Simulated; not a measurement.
Input and command of a calculation (plane waves; scalar-relativistic PAW potentials unless the input names others):

```yaml
crystal:
  lattice:
    - [4.547, 0.0, 0.0]
    - [0.0, 4.547, 0.0]
    - [0.0, 0.0, 4.547]
  atoms:
    - { symbol: Rb, position: [0.0, 0.0, 0.0] }
    - { symbol: Ca, position: [0.5, 0.5, 0.5] }
    - { symbol: H, position: [0.0, 0.5, 0.5] }
    - { symbol: H, position: [0.5, 0.0, 0.5] }
    - { symbol: H, position: [0.5, 0.5, 0.0] }
basis:
  ecutwfc: 500
kpoints:
  mp_grid: { grid: [6, 6, 6] }
hamiltonian:
  xc: r2scan
  pseudopotentials: { kind: nc }
scf:
  occupations: { method: gaussian, width: 0.02 }
  max_iter: 50
output:
  forces: true
  eigenvalues: true
  stress: true
relax:
  adjacent_minimum: "off"
  f_tol: 0.005
  max_steps: 80
  cell: { stress_tol: 0.05 }
magnetization:
  spin_polarized: true
  spin_orbit: true
```

```bash
dft run input.yaml --threads 1 --pin off --max-ram 2560MiB --backend cpu --events-out ev --progress --plain --runs-dir out
```

Task: Will this input run?

Result: The program refuses it, because of spin-orbit coupling on scalar files and without noncollinear: true (magnetization: not typed → {"spin_polarized": true, "spin_orbit": true}; hamiltonian.pseudopotentials: not typed → {"kind": "nc"}). Without those keys it is accepted.

Abridged log:
```
Error: 2 input errors — fix all and re-run
  1. inconsistent input (magnetization.spin_orbit, magnetization.noncollinear): true requires noncollinear: true — spin–orbit coupling acts on 2-spinor wavefunctions; set both flags
  2. inconsistent input (magnetization.spin_orbit, hamiltonian.pseudopotentials.kind): true requires a fully-relativistic hamiltonian.pseudopotentials.kind (nc_fr or paw_fr), or kind: all_electron without datasets and paw, which then solves Dirac's equation on LAPW. paw_fr resolves this project's PAW files (source: dft) by j as it reads them
```